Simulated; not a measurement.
# TaO₂ (P4_2/mnm), random displacements

Method: DFT PBEsol, scalar-relativistic, plane waves, PAW. Cutoff 420 eV, Γ-centred 10×10×16 k-points, Gaussian smearing of 0.15 eV. Spin–orbit coupling is left out, which can shift energies with elements as heavy as these. No spin polarisation. Energies are free energies at this smearing, counted from the undisturbed cell; pressure is positive in compression.

The starting cell (relaxed at this level; it needn't be the usual structure):

```xyz
6
Lattice="4.9509 0.0000 0.0000 0.0000 4.9509 0.0000 0.0000 0.0000 2.8508" Properties=species:S:1:pos:R:3 pbc="T T T"
Ta    0.0000    0.0000    1.4254
Ta    2.4755    2.4755    0.0000
O     3.5322    1.4188    1.4254
O     1.4188    3.5322    1.4254
O     1.0567    1.0567    0.0000
O     3.8942    3.8942    0.0000
```

The atoms are displaced (Å, in the unstrained cell):

```
atom ux uy uz
 Ta1   0.009  -0.113  -0.126
 Ta2  -0.089  -0.007  -0.010
  O3   0.053  -0.067   0.021
  O4   0.050   0.087  -0.013
  O5  -0.012   0.053   0.093
  O6  -0.011   0.047   0.035
```

Strain (Voigt, engineering shear): (0.0032, 0.0053, -0.0040, 0.0062, 0.0334, 0.0071).

Problem. What are the energy change, the stress and the forces?

Solution. ΔE = 107.7 meV/atom; stress (xx, yy, zz, yz, xz, xy; compression positive) (3.29, 1.22, 4.17, 0.11, -3.06, 0.08) GPa.
| atom | Fx (eV/Å) | Fy | Fz |
| --- | --- | --- | --- |
| Ta1 | -0.81 | 3.07 | 1.29 |
| Ta2 | 2.79 | -1.99 | -0.64 |
| O3 | -1.19 | 1.35 | 0.09 |
| O4 | 0.35 | -0.46 | 0.87 |
| O5 | 0.01 | -0.17 | -0.86 |
| O6 | -1.15 | -1.81 | -0.75 |

Cost: 1 run of about 0.97 core-minutes, on AMD EPYC 9R45 (Zen 5) (shared hosts).